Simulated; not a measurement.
Runs of the program on TePt. The structure is trigonal, space group R-3m (No. 166). The conventional cell has a = 3.963 Å, b = 3.963 Å, c = 19.983 Å, α = 90.00°, β = 90.00°, γ = 120.00°. Around Pt (site symmetry 3m) lie 3 Te at 2.59 Å and 3 Pt at 2.72 Å. Around Te (site symmetry 3m) lie 3 Pt at 2.59 Å.

```tsv
level	gap on the mesh (eV)	pressure (GPa)	relaxed volume (Å³/atom)
PBE+D4	-	0.0	22.34
RPBE+D4	-	0.0	21.75
PBEsol+D4	-	0.0	(a)
PBEsol+D3(BJ)	none	0.0	21.26
PBE+D3(BJ)	-	0.0	22.30
RPBE+D3(BJ)	none	0.0	(b)
```

Alike in all rows: task relaxation of cell and atoms; potentials or basis built-in PAW; no spin polarisation; cell relaxed; k mesh 8 × 8 × 8; cutoff (eV) 420; smearing fermi-dirac 0.05 eV.

**Question.** Fill in the values left out.

**Answer.** (a) 21.68; (b) 18.27.

Caveats: the plane-wave basis is chosen anew once the cell has moved, so the energies of steps on either side of that aren't comparable; the PAW data sets come from PBE, with cores solved anew for the run's functional, which leaves a small shift of forces and pressure (some runs); pairwise dispersion overbinds metals, which lowers pressure and volume (some runs); the volume moved by over 15 % (some runs); the volume moved by -19 % from the deposited cell, more than functionals usually miss (some runs).

A k mesh can miss the band edges, and the runs leave out spin-orbit coupling on Pt, Te.

A gap of «none» marks a metal or a gap under the smearing width.

Wall times with 4 atoms in the input: PBE+D4 cell relaxation, 24 s; PBEsol+D4 cell relaxation, 24 s; PBE+D3(BJ) cell relaxation, 24 s; PBEsol+D3(BJ) cell relaxation, 26 s; RPBE+D4 cell relaxation, 28 s; RPBE+D3(BJ) cell relaxation, 32 s. They ran on 2 threads of Intel Xeon Platinum 8488C (Sapphire Rapids). The times give a sense of scale, and aren't a controlled comparison. The hosts were shared, and the program was a development build.
